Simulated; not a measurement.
GaSe: Na interstitial

The calculation used DFT PBEsol, scalar-relativistic, plane waves, PAW. (420 eV cutoff, 2×2×2 k-mesh, Gaussian smearing of 0.01 eV, collinear spin in charge 0 alone)

Host crystal, relaxed:

```
CELL_PARAMETERS angstrom
1.87345 1.08164 8.16846
-1.87345 1.08164 8.16846
0.00000 -2.16328 8.16846
ATOMIC_POSITIONS crystal
Ga 0.95020 0.95020 0.95020
Ga 0.04945 0.04945 0.04945
Se 0.23572 0.23572 0.23572
Se 0.43062 0.43062 0.43062
```

Supercell of 28 atoms, rows in host cell vectors: 2 -3 1; 3 -1 -2; 2 -1 0. Atoms relax at the host's cell from a start displaced at random by 0.06 Å near the defect, so other minima may exist. The cell is small, so energies carry finite-size errors of tenths of an eV. The host's Kohn–Sham gap is 1.03 eV. Atoms are taken from and returned to the elements' standard states. Charged cells are corrected for image charges with the computed static dielectric tensor (mean 9.7) and aligned with the host's potential at far atoms (alignment terms reach 0.15 eV; the program doubts the alignment in some charges, where it is up to 0.15 eV). No band-filling term is added, and the Fermi level counts from the host's valence band top.

Starting moments were lost in some runs.

Defect: Na interstitial at (0.833, 0.833, 0.833) of the host cell.

(1) What is the formation energy of the neutral defect?

(2) Does the neutral defect carry a moment, and how do its surroundings relax?

(3) Charges +1, 0 were computed. Which is stable where in the gap?

Answers

(1) -0.25 eV.

(2) It adds no moment. The nearest neighbours before are 6 Se at 2.75 Å, 1 Ga at 2.86 Å; after relaxation the atoms near the site are 3 Se at 2.80 Å, 3 Se at 2.83 Å, 1 Ga at 3.11 Å; the largest move is 0.19 Å.

(3) Among the charges computed the stable one is +1 at the valence band top, changing to 0 at 0.98 eV. In charge 0 the cell has partly filled bands: a level of the defect may be part filled, the carrier may sit in the host's bands, or levels may cross between the k points, so transitions that involve it are doubtful. Without the alignment that the program doubts, the level (+1/0) would lie at 1.14 eV, outside the gap, so these runs don't decide whether the defect changes charge there. Other sites of the defect weren't tried. Levels between neighbouring charges: (+1/0) 0.98 eV.

Cost: 6 of the runs behind this needed 2.2 s to 2.4 min of wall time each (median 8.8 s), on 1 to 4 threads of AMD EPYC 7R43 (Zen 3) or Intel Xeon 6975P-C (Granite Rapids), where recorded. Of these: PBEsol single point (28 atoms), 11 s on 4 threads; PBEsol relaxation (2 runs, 29 atoms), 59 s to 2.4 min each on 4 threads. Launch command of the longest: `dft run input.yaml --threads 4 --pin off --max-ram 10240MiB --backend cpu --events-out ev --progress --plain --runs-dir out`. Each time covers all that its run computed. Some machines were shared, so the times are rough. The program was a development build.
